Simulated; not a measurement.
RbAu, DFT, PBEsol, all-electron LAPW, scalar-relativistic, run on 1 thread of Intel(R) Xeon(R) Platinum 8488C (Sapphire Rapids) on a shared host.

The cell is a measured one (Crystallography Open Database entry 1517938); the temperature and pressure of the measurement aren't taken into account, and nothing was relaxed. The listed cell was then made from it by scaling, straining or moving an atom.

Command: `dft run input.yaml --threads 1 --pin off --max-ram 3072MiB --backend cpu --events-out ev --progress --plain --runs-dir out`

```yaml
crystal:
  lattice:
    - [4.05702, 0.0, 0.0]
    - [0.0, 4.05702, 0.0]
    - [0.0, 0.0, 4.098]
  atoms:
    - { symbol: Rb, position: [0.5, 0.5, 0.5] }
    - { symbol: Au, position: [0.0, 0.0, 0.0] }
kpoints:
  mp_grid: { grid: [9, 9, 9] }
  band_path:
    path:
      - [0.0, 0.0, 0.0]
      - [0.0, 0.5, 0.0]
      - [0.5, 0.5, 0.0]
      - [0.0, 0.0, 0.0]
      - [0.0, 0.0, 0.5]
      - [0.0, 0.5, 0.5]
      - [0.5, 0.5, 0.5]
      - [0.0, 0.0, 0.5]
      - [0.0, 0.5, 0.0]
    npoints: 5
scf:
  occupations: { method: fermi_dirac, width: 0.05 }
hamiltonian:
  xc: pbesol
  pseudopotentials: { kind: all_electron, lapw: { basis_error: 0.001 } }
output:
  forces: true
  stress: true
  eigenvalues: true
```

Task: How large is the problem that the program sets up?

Result: 75 irreducible k-points, 251 plane waves at Γ, 35 bands.

Task: Estimate the wall time and the peak memory.

Result: 15 s of wall time for 9 SCF iterations, with a peak of 0.43 GiB. Times on shared machines scatter by tens of per cent.
